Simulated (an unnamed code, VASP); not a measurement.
# CdO in VASP and in the unnamed code

```
Cd O
1.0
     3.61944    0.00000    0.00000
    -1.80972    3.13453    0.00000
     0.00000    0.00000    5.69005
Cd O
2 2
Cartesian
  0.0000 2.0897 5.6824
  1.8097 1.0448 2.8374
  0.0000 2.0897 2.1977
  1.8097 1.0448 5.0427
```

Change from the starting cell: volume scaled by 0.98.

Alike in both runs: task single point; functional PBE; k mesh 8 × 8 × 5; occupations fermi-dirac, width 0.05 eV; no spin polarisation.

|  | VASP | unnamed code |
| --- | --- | --- |
| version | VASP 6.6.1 | unnamed code |
| potentials or method | VASP PAW PBE potentials, release 64 (Cd, O) | unnamed-code PAW |
| plane-wave cutoff (eV) | 520 | 420 |
| valence electrons in the cell | 36 | 52 |

|  | VASP | unnamed code | unnamed code less VASP |
| --- | --- | --- | --- |
| gap on the k mesh at the Fermi level (eV) | none | none | - |
| pressure (GPa) | 6.1 | 4.7 | -1.36 |
| largest component of the traceless stress (GPa) | 0.21 | 0.15 | -0.063 |
| rms of the force components (eV/Å) | 0.011 | 0.009 | -0.0019 |

Atom by atom the forces differ by 0.002 eV/Å (rms over components). A gap of «none» marks a metal or a gap that the smearing closes. The two sets of potentials don't hold the same shells in valence.

Caveats: the pressure holds a Pulay correction of +0.4 GPa for the finite cutoff (unnamed code).

Time and hardware:

- unnamed code: 3.5 s of wall time on 1 thread of an Intel Xeon at 2.3 GHz, started by `dft run input.yaml --threads 1 --pin off --max-ram 3584MiB --backend cpu --events-out ev --progress --plain --runs-dir out`.

Each time is that of a single run on a shared host, so it is rough. A time includes anything else that the run computed. The unnamed code was a development build. These times show the scale of the cost.
